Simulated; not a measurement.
The cell is LaGaO3 (started from an entry of an open crystallographic database); cell and atoms were relaxed with r2SCAN. The symmetry is R-3c (No. 167, trigonal); a = 5.531 Å, c = 13.351 Å in the conventional setting, 11.79 Å³ an atom. Around La lie 9 O at 2.43–2.76 Å; around Ga lie 6 O at 1.98 Å; around O lie 2 Ga at 1.98 Å and 3 La at 2.43–2.76 Å.

```cif
data_structure
_symmetry_space_group_name_H-M 'R-3c:H'
_symmetry_Int_Tables_number 167
_cell_length_a 5.5308
_cell_length_b 5.5308
_cell_length_c 13.3513
_cell_angle_alpha 90.000
_cell_angle_beta 90.000
_cell_angle_gamma 120.000
_cell_volume 353.70
loop_
_atom_site_label
_atom_site_type_symbol
_atom_site_symmetry_multiplicity
_atom_site_Wyckoff_symbol
_atom_site_fract_x
_atom_site_fract_y
_atom_site_fract_z
_atom_site_occupancy
La1 La 6 a 0.33333 0.66667 0.91667 1
Ga1 Ga 6 b 0.00000 0.00000 0.00000 1
O1 O 18 e 0.56106 0.00000 0.25000 1
```

The questions ask for values computed with a PAW code on this geometry. Calculated for a static, non-magnetic cell.

Given (6×6×6 mesh): With r2SCAN the valence top lies at Γ–S₀ (0.91 of the way from Γ) and the conduction bottom at Γ, 4.44 eV higher; the smallest vertical gap, at Γ, is 4.59 eV.

Q: What does PBE give for the gap (6×6×6 mesh)?

A: PBE gives an indirect gap of 3.71 eV, from Γ–S₀ (0.90 of the way from Γ) to Γ; the least direct gap is 3.85 eV at Γ. The gap differs by -0.73 eV from r2SCAN's.

Q: Estimate the gap with PBE+SOC on 6×6×6.

A: With PBE+SOC the valence top lies at Γ–S₀ (0.91 of the way from Γ) and the conduction bottom at Γ, 3.71 eV higher; the smallest vertical gap, at Γ, is 3.84 eV. Spin-orbit coupling itself accounts for -0.001 eV. The gap differs by -0.73 eV from r2SCAN's.

Q: What does HSE06 give for the gap (4×4×4 mesh)?

A: The HSE06 gap is indirect, 5.47 eV (Γ–S₀ (0.91 of the way from Γ) to Γ), below the direct gap of 5.60 eV at Γ. The gap differs by +1.03 eV from r2SCAN's.

Q: How strongly does the crystal screen a field with clamped ions (r2SCAN)?

A: The clamped-ion dielectric constant comes out as 4.72 along x and y, 4.50 along z. Born charges, averaged over directions: La +4.30, Ga +3.33, O -2.54 e. The program notes that the ground state's band table doesn't vouch for all the bands that the response reads.

Q: What do these levels agree on?

A: r2SCAN covers 42 % of the step from PBE to HSE06. Spin-orbit coupling moves PBE's least or direct gap by up to 0.016 eV, so it can be left out where a tenth of an eV counts. Among these functionals the gap stays indirect.

Only the levels marked +SOC include spin-orbit coupling.

Where an edge lies off the special points, it is a point of the mesh or the k point where a search put PBE's edge or least direct gap, reused for the other functionals, whose own edges may lie a little apart.

The meshes of the hybrids are coarse, so their gaps aren't converged to the digits shown.

Timing: 8 timed runs behind this (inputs of 10 atoms) took 8.5 s to 1.7 min of wall time each (median 43 s), on 2 threads of AMD EPYC 7R13 (Zen 3), plus one NVIDIA H100 GPU for 4 of the runs. Among them: PBE band structure, 8.5 s on 2 threads; r2SCAN single point, 11 s on 2 threads; PBE relaxation, 33 s on 2 threads; r2SCAN relaxation, 56 s on 2 threads; HSE06 single point, 70 s on one NVIDIA H100 GPU, with 2 threads. The times give a sense of scale, and aren't a controlled comparison. The hosts were shared, and the program was a development build.
